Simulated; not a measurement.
## GaIr: pressure against volume

GaIr, Pm-3m, a = 3.056 Å. The structure is a COD entry; whether it is the stable form wasn't checked. The program: PBE, PAW, 420 eV, Γ-centred 14×14×14 mesh on 2 atoms, Gaussian smearing 0.10 eV; no spin polarisation. Symmetry fixes shape and atoms, so the cell is only scaled; pressure is positive in compression.

```
V (Å³/atom) P (GPa)
     12.563        ?
     12.991    25.97
     13.419    15.72
     13.848     7.16
     14.276     0.00
     14.704    -5.96
     15.133   -10.91
     15.704   -16.24
```

Problem. Take V0 = 14.276 Å³/atom, fit the third-order Birch–Murnaghan form to the other rows, and predict the missing pressure.

Solution. With the Eulerian strain f = ½[(V0/V)^(2/3) − 1] and y = P/[3f(1 + 2f)^(5/2)], the form is the line y = B0 + 1.5 B0 (B0′ − 4) f. Rows (f, y): 0.03245, 228.0; 0.02107, 224.3; 0.01025, 221.3; -0.00975, 214.0; -0.01906, 210.3; -0.03079, 206.1. Means f = 0.0006950, y = 217.33; Σ(Δf)² = 0.003005, ΣΔfΔy = 1.046; the slope is their ratio. y = 217.1 + 348.0 f GPa, so B0 = 217.1 GPa and B0′ = 4 + 2 × (348.0)/(3 × 217.1) = 5.07. At V = 12.563, f = 0.04448, y = 232.58 and P = 38.40 GPa. The run gave 38.20 GPa, so the fit is 0.20 GPa too high, a small miss on the scale of the series.

Spin–orbit coupling is left out, which can shift energies with elements as heavy as these.

Wall times with 2 atoms in the input, where recorded: PBE cell relaxation, 1.9 s on 4 threads of AMD EPYC 9R45 (Zen 5); PBE single point (6 runs), 4.1 to 5.3 s each on one thread (processor not recorded). This isn't a like-for-like benchmark. Some hosts were shared, so the times are rough. The program was a development build.
